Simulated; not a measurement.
## Random displacements in Si

Method: DFT LDA, scalar-relativistic, plane waves, PAW. The runs took a 420 eV cutoff, a Γ-centred 10×10×8 mesh and Gaussian smearing (0.15 eV). No spin polarisation. Energies are free energies at this smearing, counted from the undisturbed cell; pressure is positive in compression.

The undisturbed cell (relaxed at this level; this form isn't the usual structure):

```xyz
8
Lattice="4.5521 -2.4347 0.0000 4.5521 2.4347 0.0000 0.0000 0.0000 5.3276" Properties=species:S:1:pos:R:3 pbc="T T T"
Si    4.5521    0.0000    4.1050
Si    4.5521    0.0000    1.2227
Si    4.5521    2.4347    1.4412
Si    4.5521   -2.4347    3.8865
Si    6.6117    0.0000    2.6638
Si    2.0595    0.0000    0.0000
Si    2.4926    0.0000    2.6638
Si    7.0447    0.0000    0.0000
```

The atoms are displaced (Å, in the unstrained cell):

| atom | ux | uy | uz |
| --- | --- | --- | --- |
| Si1 | 0.142 | 0.593 | 0.183 |
| Si2 | 0.225 | 0.462 | -0.372 |
| Si3 | -0.434 | 0.051 | 0.021 |
| Si4 | -0.472 | -0.409 | 0.100 |
| Si5 | 0.147 | -0.205 | 0.026 |
| Si6 | 0.035 | -0.070 | 0.151 |
| Si7 | 0.086 | -0.396 | -0.024 |
| Si8 | 0.271 | -0.025 | -0.085 |

Strain (Voigt, engineering shear): (0.0223, -0.0668, -0.0162, 0.0003, 0.0246, 0.0849).

Q: What are the energy change, the stress and the forces?

A: ΔE = 2583.5 meV/atom; stress (xx, yy, zz, yz, xz, xy; compression positive) (46.06, 108.22, 55.58, -13.70, -0.65, -45.67) GPa.
| atom | Fx (eV/Å) | Fy | Fz |
| --- | --- | --- | --- |
| Si1 | 18.58 | -43.68 | -0.28 |
| Si2 | 2.18 | -5.86 | 9.26 |
| Si3 | 2.84 | 4.96 | 3.75 |
| Si4 | -8.59 | 41.59 | -18.30 |
| Si5 | -3.49 | -2.11 | -0.07 |
| Si6 | -0.72 | 1.19 | 0.15 |
| Si7 | 0.51 | 2.91 | -0.01 |
| Si8 | -11.32 | 1.00 | 5.52 |

Cost: 1 run of about 2.6 core-minutes, on Intel Xeon Processor @ 2.50GHz (Skylake/Cascade Lake) (shared hosts).